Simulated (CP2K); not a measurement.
The system is Mo.

```
CELL_PARAMETERS angstrom
2.74324 0.00000 0.00000
-0.91441 2.58635 0.00000
-0.91441 -1.29317 2.23984
ATOMIC_POSITIONS crystal
Mo 0.00000 0.00000 0.00000
```

| Quantity | Value |
| --- | --- |
| Program | CP2K 2026.2 |
| Task | relaxation of cell and atoms |
| Functional | vdW-DF2 |
| Potentials or basis | POTENTIAL_UZH Mo GTH-PBE-q14; TZVP-MOLOPT-PBE-GTH basis |
| Density cutoff | 9184 eV |
| k mesh | 9 × 9 × 9 |
| Occupations | fermi-dirac, width 0.05 eV |
| Spin | no spin polarisation |

At the start: pressure 15.7 GPa; volume 15.89 Å³/atom.

Task: How do energy, volume and symmetry change on relaxing?

Result: Over 6 steps the energy falls by 45.5 meV/atom and the volume is 16.92 Å³/atom (+6.4 %); space group Im-3m (No. 229, to 0.05 Å).

The path:
```
step  energy change (eV)  largest force (eV/Å)  volume (Å³)
   1              0.0000                0.0000        15.89
   2             -0.0111                0.0000        16.01
   3             -0.0455                0.0000        16.82
   4             -0.0456                0.0000        16.91
   5             -0.0455                0.0000        16.92
   6             -0.0455                0.0000        16.92
```

Final structure:
```cif
data_structure
_symmetry_space_group_name_H-M 'P 1'
_symmetry_Int_Tables_number 1
_cell_length_a 2.7910
_cell_length_b 2.7910
_cell_length_c 2.7911
_cell_angle_alpha 109.293
_cell_angle_beta 109.122
_cell_angle_gamma 109.123
_cell_volume 16.92
loop_
_atom_site_label
_atom_site_type_symbol
_atom_site_fract_x
_atom_site_fract_y
_atom_site_fract_z
_atom_site_occupancy
Mo1 Mo 0.00000 0.00000 0.00000 1
```

Caveat: the potentials were made for another functional, which shifts forces and pressure; the basis of atomic orbitals isn't converged, which shifts pressures, moduli and gaps; the run breaks the cell's symmetry a little.

The vdW-DF2 cell relaxation behind this took 4.8 min (wall time) on one thread of Arm Neoverse V2. Command: `OMP_NUM_THREADS=1 cp2k.psmp -i mo_vcrelax.inp -o mo_vcrelax.out`. The host was shared with other jobs, which can slow a run.
